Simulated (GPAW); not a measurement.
Crystal: Ti2GaC.

```xyz
8
Lattice="3.0705 0.0000 0.0000 -1.5352 2.6591 0.0000 0.0000 0.0000 13.3367" Properties=species:S:1:pos:R:3 pbc="T T T"
Ga    1.5352    0.8864    3.3342
Ga    0.0000    1.7727   10.0025
Ti    0.0000    1.7727    5.5220
Ti    1.5352    0.8864   12.1903
Ti    1.5352    0.8864    7.8148
Ti    0.0000    1.7727    1.1464
C     0.0000    0.0000    0.0000
C     0.0000    0.0000    6.6684
```

The cell comes from a database or a generator and needn't be the stable form of this composition.

Base run:

| Item | Value |
| --- | --- |
| Program | GPAW 26.7.0 |
| Functional | LDA |
| Potentials or basis | the program's PAW data sets (release 1.2.1) made for this functional |
| Cutoff | 800 eV |
| Basis | pw |
| k mesh | 7 × 7 × 2 |
| Occupations | fermi-dirac, width 0.05 eV |
| Spin | no spin polarisation |

Its results: pressure -7.7 GPa; largest force 0.414 eV/Å.

Q: The run is repeated on the same cell with these changes: functional from LDA to r2SCAN; potentials or basis from the program's PAW data sets (release 1.2.1) made for this functional to GPAW PAW data sets (gpaw-data 1.2.1). What comes out?

A: Pressure 0.0 GPa; largest force 0.044 eV/Å.

Caveats: the PAW data sets were made with another functional, which shifts forces and pressure a little (some runs).

Not every run made on this cell is shown here.

Wall time of the runs with 8 atoms in the input: LDA band structure, 10 min on one thread of Arm Neoverse V1; r2SCAN band structure, 23 min on one thread of Arm Neoverse V2. The times give a sense of scale, and aren't a controlled comparison. The hosts were shared with other jobs, which can slow a run.
